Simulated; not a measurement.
CdS: a fit and a missing row

CdS, Fm-3m, a = 5.495 Å. This isn't the usual stable structure of the compound. The program: PBE, PAW, 420 eV, Γ-centred 12×12×12 mesh on 2 atoms, Gaussian smearing 0.01 eV; no spin polarisation. Symmetry fixes shape and atoms, so the cell is only scaled; pressure is positive in compression.

| V (Å³/atom) | P (GPa) |
| --- | --- |
| 18.251 | 12.44 |
| 18.874 | 8.48 |
| 19.496 | 5.16 |
| 20.118 | 2.36 |
| 20.740 | 0.00 |
| 21.362 | -1.99 |
| 21.985 | -3.66 |
| 22.814 | ? |

Question: Take V0 = 20.740 Å³/atom, fit the third-order Birch–Murnaghan form to the other rows, and predict the missing pressure.

Answer: With the Eulerian strain f = ½[(V0/V)^(2/3) − 1] and y = P/[3f(1 + 2f)^(5/2)], the form is the line y = B0 + 1.5 B0 (B0′ − 4) f. Rows (f, y): 0.04448, 75.3; 0.03243, 74.5; 0.02105, 73.7; 0.01025, 73.0; -0.00975, 71.5; -0.01906, 70.5. Means f = 0.01323, y = 73.083; Σ(Δf)² = 0.002986, ΣΔfΔy = 0.2213; the slope is their ratio. y = 72.10 + 74.13 f GPa, so B0 = 72.1 GPa and B0′ = 4 + 2 × (74.13)/(3 × 72.10) = 4.69. At V = 22.814, f = -0.03078, y = 69.82 and P = -5.50 GPa. The run gave -5.48 GPa, so the fit is 0.02 GPa too low, a small miss on the scale of the series. The form still works here, 22 % of the fitted range beyond its end.

Cost: 8 runs of about 0.41 core-minutes in all, on Arm Neoverse V2 (shared hosts).